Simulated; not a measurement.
The system is MnPd.

```xyz
2
Lattice="2.8770 0.0000 0.0000 0.0000 2.8770 0.0000 0.0000 0.0000 3.5850" Properties=species:S:1:pos:R:3 pbc="T T T"
Pd    1.4385    1.4385    1.7925
Mn    0.0000    0.0000    0.0000
```

| Quantity | Value |
| --- | --- |
| Program | unnamed code |
| Task | relaxation of cell and atoms |
| Functional | PBE |
| Dispersion | D3(BJ) |
| Potentials or basis | built-in PAW |
| Cutoff | 420 eV (not typed: the program's choice for these potentials) |
| k mesh | 9 × 9 × 8 |
| Occupations | fermi-dirac, width 0.05 eV |
| Spin | collinear spin, ferromagnetic start |
| Starting moments | [0.0, 4.0] μB |

At the start: volume 14.84 Å³/atom.

**Question.** Where does the relaxation end?

**Answer.** It ends after 6 steps and the volume is 14.68 Å³/atom (-1.1 %); space group P4/mmm (No. 123, to 0.05 Å); moment 4.45 μB per cell.

The path:
```
step  energy change (eV)  largest force (eV/Å)  volume (Å³)
   1              0.0000                0.0000        29.67
   2             -0.0221                0.0000        29.19
   3             -0.0287                0.0000        29.47
   4             -0.0290                0.0000        29.34
   5             -0.0290                0.0000        29.35
   6             -0.0287                0.0000        29.35
```

Final structure:
```cif
data_structure
_symmetry_space_group_name_H-M 'P 1'
_symmetry_Int_Tables_number 1
_cell_length_a 2.9581
_cell_length_b 2.9581
_cell_length_c 3.3542
_cell_angle_alpha 90.000
_cell_angle_beta 90.000
_cell_angle_gamma 90.000
_cell_volume 29.35
loop_
_atom_site_label
_atom_site_type_symbol
_atom_site_fract_x
_atom_site_fract_y
_atom_site_fract_z
_atom_site_occupancy
Pd1 Pd 0.50000 0.50000 0.50000 1
Mn1 Mn 0.00000 0.00000 0.00000 1
```

Caveat: the plane-wave basis is chosen anew once the cell has moved, so the energies of steps on either side of that aren't comparable; pairwise dispersion overbinds metals, which lowers pressure and volume.

Timing: the PBE+D3(BJ) cell relaxation behind this (2 atoms in its input) took 10 s (wall time) on 2 threads of Intel Xeon 6975P-C (Granite Rapids), with a peak memory of 0.43 GiB. The command was `dft run input.yaml --threads 2 --pin off --max-ram 5632MiB --backend cpu --events-out ev --progress --plain --runs-dir out`. The host was shared, and the program was a development build.
